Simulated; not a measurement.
# YbI2: the effect of functional

The system is YbI2.

```
CELL_PARAMETERS angstrom
4.55486 0.00000 0.00000
-2.27743 3.94462 0.00000
0.00000 0.00000 7.79832
ATOMIC_POSITIONS crystal
Yb 0.00000 0.00000 0.00000
I 0.66667 0.33333 0.23088
I 0.33333 0.66667 0.76912
```

The cell comes from a database or a generator and needn't be the stable form of this composition.

The cell isn't the ideal one: volume scaled by 1.04.

Alike in all runs:

* Program: an electronic-structure code
* Task: single point
* Potentials or basis: built-in PAW
* k mesh: 7 × 7 × 4
* Occupations: fermi-dirac, width 0.05 eV
* Spin: collinear spin, ferromagnetic start
* Starting moments: [1.0, 0.0, 0.0] μB

```tsv
functional	cutoff	gap on the mesh (eV)	pressure (GPa)	largest force (eV/Å)
r2SCAN	500 eV (not typed: the program's choice for these potentials)	1.20	-1.1	0.20
LDA	420 eV (not typed: the program's choice for these potentials)	0.88	-2.9	0.49
PBEsol	420 eV (not typed: the program's choice for these potentials)	?	?	?
```

Question: What does the run with functional PBEsol give?

Answer: gap on the mesh 0.97 eV; pressure -1.9 GPa; largest force 0.35 eV/Å.

Caveats: odd divisions of the mesh miss points on the zone boundary, where band edges often lie, so the gap on the mesh can be too wide; spin-orbit coupling is left out, which moves the levels of the heavy elements; without U or exact exchange the f levels are misplaced, which can shift volumes; the PAW data sets come from PBE, with cores solved anew for the run's functional, which leaves a small shift of forces and pressure; the starting moments weren't kept; the magnetic or orbital state may not be the lowest (some runs); this functional lacks dispersion, which binds the layers, so the pressure and a relaxed spacing across them are unreliable (some runs).

A k mesh can miss the band edges.

Runs at the PBE level aren't shown here.

Wall times with 3 atoms in the input: PBEsol single point, 17 s; LDA single point, 17 s; r2SCAN single point, 53 s. They ran on 2 threads of Intel Xeon at 2.7 GHz. Launch command: `dft run input.yaml --threads 2 --pin off --max-ram 5632MiB --backend cpu --events-out ev --progress --plain --runs-dir out`. Each time covers all that its run computed. The hosts were shared with other jobs. The program was a development build.
